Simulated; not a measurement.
Task: a phonon calculation by linear response of RbCaH3, space group Pm-3m, with the DFT code, driven from Python. Give the script and its output. Level of theory: PBEsol, PAW, the default cutoff (420 eV here), 4×4×4 k-points, fixed occupations.

```xyz
5
Lattice="4.5470 0.0000 0.0000 0.0000 4.5470 0.0000 0.0000 0.0000 4.5470" Properties=species:S:1:pos:R:3 pbc="T T T"
Rb    0.0000    0.0000    0.0000
Ca    2.2735    2.2735    2.2735
H     0.0000    2.2735    2.2735
H     2.2735    0.0000    2.2735
H     2.2735    2.2735    0.0000
```

Script `dfpt.py`:
```python
"""Zone-centre and zone-boundary phonons of RbCaH3 by linear response."""

from pathlib import Path

import dft as az
from ase import Atoms
import numpy as np

atoms = Atoms(
    ["Rb", "Ca", "H", "H", "H"],
    scaled_positions=[
        [0.0, 0.0, 0.0],
        [0.5, 0.5, 0.5],
        [0.0, 0.5, 0.5],
        [0.5, 0.0, 0.5],
        [0.5, 0.5, 0.0],
    ],
    cell=[
        [4.547, 0.0, 0.0],
        [0.0, 4.547, 0.0],
        [0.0, 0.0, 4.547],
    ],
    pbc=True,
)
cell = az.Crystal.from_ase(atoms)

job = (
    cell.calculation()
    .functional("pbesol")
    .pseudopotentials("paw")
    .occupations("fixed")
    .kpoints(4, 4, 4)
    .phonons("dfpt")
)
done = job.run(threads=1, backend="cpu", runs_dir="runs")
ph = done.phonons

print("Gamma modes (1/cm):", " ".join(f"{w:.1f}" for w in ph.gamma_omega_inv_cm))
print("in meV:", " ".join(f"{w * 0.1239842:.2f}" for w in ph.gamma_omega_inv_cm))
```

```console
$ python dfpt.py
DeckWarning: basis.ecutwfc = 420 eV, auto-derived from the records' recommended cutoffs: set by Rb (normal level)
Gamma modes (1/cm): 0.0 0.0 0.0 91.8 91.8 91.8 367.5 367.5 367.5 424.3 424.3 424.3 1052.3 1052.3 1052.3
in meV: 0.00 0.00 0.00 11.38 11.38 11.38 45.57 45.57 45.57 52.60 52.60 52.60 130.47 130.47 130.47
```
(Warnings from the package without file and line.)

Reading the output:
- The cell isn't relaxed first, so the values belong to this volume.
- No non-analytic term is added, so at the zone centre the longitudinal optical modes of a polar crystal aren't split off.
- The starting cell is as deposited in a crystallographic database; the results hold for this polymorph, which needn't be the stable one.
- The structure is taken as given; imaginary modes can come from an unrelaxed or unstable start.
- Timing: 17 s on 1 thread of Arm Neoverse V2, on a shared host, peak memory 0.53 GiB.

(Lines on the test bed's own set-up are left out of the output.)
